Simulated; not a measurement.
## CaS (Oldhamite) under changes of volume

One of the cells (22.979 Å³/atom); the others are scaled copies at fixed shape and fractional positions:

```
CELL_PARAMETERS angstrom
0.00000 2.84300 2.84300
2.84300 0.00000 2.84300
2.84300 2.84300 0.00000
ATOMIC_POSITIONS crystal
Ca 0.00000 0.00000 0.00000
S 0.50000 0.50000 0.50000
```

- Program: an electronic-structure code
- Functional: LDA
- Potentials or basis: all-electron LAPW, scalar-relativistic
- Cutoff: 166 eV (chosen from the basis error)
- Basis error allowed: 0.001 eV/atom
- k mesh: 8 × 8 × 8
- Occupations: fermi-dirac, width 0.05 eV
- Spin: no spin polarisation

```tsv
volume (Å³/atom)	energy over the lowest point (meV/atom)	pressure (GPa)	gap on the mesh (eV)
21.600	0.00	-0.2	1.98
22.060	2.57	-1.6	2.04
22.519	8.80	-2.8	2.09
22.979	18.30	-3.8	2.14
23.439	30.73	-4.8	2.18
23.898	45.78	-5.7	2.23
24.358	?	?	?
```

Q: What does the run at 24.358 Å³/atom give?

A: Energy over the lowest point 63.18 meV/atom; pressure -6.4 GPa; gap on the mesh 2.26 eV.

Worked out: A Birch-Murnaghan fit of order 3 (a polynomial in V^(-2/3)) to the other rows has its minimum at 21.53 Å³/atom, just outside them, with B0 = V·E''(V) = 67 GPa and B' = 4.1. It gives 63.21 meV/atom at 24.358 Å³/atom, against the run's 63.18, and -dE/dV = -6.5 GPa, against -6.4. A straight line through the other rows of the gap, of slope 2.43 eV per unit of ln V, extrapolates to 2.28 eV, against the run's 2.26.

Energies are extrapolated to zero smearing.

A mesh can miss the band edges.

Timing: 7 timed runs behind this (LDA single point; inputs of 2 atoms) needed 3.4 to 5 s of wall time each (median 3.5 s), on one thread of AMD EPYC 7R43 (Zen 3). Launch command: `dft run input.yaml --threads 1 --pin off --max-ram 3072MiB --backend cpu --events-out ev --progress --plain --runs-dir out`. The hosts were shared, and the program was a development build.
